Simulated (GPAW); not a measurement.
**CrN in GPAW: the effect of target pressure**

Crystal: CrN.

```
Cr N
1.0
     0.00000    2.19986    2.19986
     2.19986    0.00000    2.19986
     2.19986    2.19986    0.00000
Cr N
1 1
Cartesian
  3.2998 3.2998 3.2998
  0.0000 0.0000 0.0000
```

The cell comes from a database or a generator and needn't be the stable form of this composition.

Alike in all runs:

| Property | Result |
| --- | --- |
| Program | GPAW 26.7.0 |
| Task | relaxation of cell and atoms |
| Functional | PBEsol |
| Potentials or basis | PAW data sets generated in the run's folder for this functional |
| Cutoff | 800 eV |
| Basis | pw |
| k mesh | 10 × 10 × 10 |
| Occupations | fermi-dirac, width 0.05 eV |
| Spin | collinear spin, ferromagnetic start |
| Starting moments | [3.0, 0.0] μB |

Each run relaxes the cell or the atoms first.

```tsv
target pressure	target pressure	relaxed volume (Å³/atom)	moment (μB)
0 GPa	-	10.38	1.82
2 GPa	2 GPa	10.29	1.79
5 GPa	5 GPa	10.15	1.72
10 GPa	10 GPa	9.93	1.61
20 GPa	20 GPa	?	?
30 GPa	30 GPa	9.23	1.10
```

Question: What does the run with target pressure 20 GPa give?

Answer: Relaxed volume 9.55 Å³/atom; moment 1.36 μB.

Worked out: In Murnaghan's law V^(-B') rises as a straight line in P. The other rows fit best with B' = 3.2, V0 = 10.38 Å³/atom and B0 = 210 GPa, which gives 9.55 Å³/atom at 20 GPa, against the run's 9.55. A parabola through the other rows of the moment, of slope -0.0256 μB per GPa there, gives 1.37 μB, against the run's 1.36.

Caveats: each step starts from the last one's moments, so a moment once lost doesn't come back; the real-space grid changes only in steps as the cell moves; a cell with one magnetic atom can't hold antiferromagnetic order, which such compounds often take.

Runs at the PBE level aren't shown here.

Timing: 6 timed runs behind this (PBEsol cell relaxation; inputs of 2 atoms) took 91 s to 1.8 min of wall time each (median 1.7 min), on one thread of Arm Neoverse V2. The hosts were shared with other jobs.
